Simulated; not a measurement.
## C (P6_3/mmc)

Level of theory: DFT r2SCAN, scalar-relativistic, plane waves, PAW.

Settings: cutoff 500 eV, Γ-centred mesh 12×12×6 on the computed 4-atom cell, Gaussian smearing of 0.02 eV; no spin polarisation.

The structure is relaxed at this level of theory with its symmetry kept.

Symmetry: P6_3/mmc, No. 194, hexagonal system. The conventional cell has a = 2.503 Å, b = 2.503 Å, c = 4.169 Å, α = 90.00°, β = 90.00°, γ = 120.00°. C (site symmetry 3m) has 4 C at 1.54 to 1.56 Å as nearest neighbours.

```
Volume per atom                                                                                                                             : 38.2 bohr³
Formation energy from the elements' standard states (uncorrected)                                                                           : +0.141 eV/atom
Generalised Kohn–Sham band gap                                                                                                              : 3.60 eV, indirect from Γ to K
Löwdin character of the top 1 eV of the valence band                                                                                        : C 2p 100 %
Löwdin character of the lowest 1 eV of the conduction band                                                                                  : C 2p 79 %, unprojected 21 %
Electron masses at the edge by Cartesian direction of the standard setting (m_e; degenerate bands sorted by energy; no spin-orbit coupling) : x: 0.46; y: 0.46; z: 0.27
Hole masses at the edge by Cartesian direction of the standard setting (m_e; degenerate bands sorted by energy; no spin-orbit coupling)     : x: 0.61, 0.26; y: 0.61, 0.26; z: 0.64, 0.64
Bulk modulus                                                                                                                                : 451 GPa
Its pressure derivative                                                                                                                     : 3.7
```

Run times: 12 of the runs behind this (inputs of 4 atoms) needed 1.9 to 39 s of wall time each (median 9.1 s), on one thread of AMD EPYC 7R43 (Zen 3) or Intel Xeon Platinum 8488C (Sapphire Rapids), where recorded. Of these: r2SCAN fixed-volume relaxation (7 runs), 7.8 to 27 s each; r2SCAN cell relaxation, 12 s; r2SCAN single point, 39 s. Launch command of the longest: `dft run input.yaml --threads 1 --pin off --max-ram 2560MiB --backend cpu --events-out ev --progress --plain --runs-dir out`. This isn't a like-for-like benchmark. Some hosts were shared, and the program was a development build.
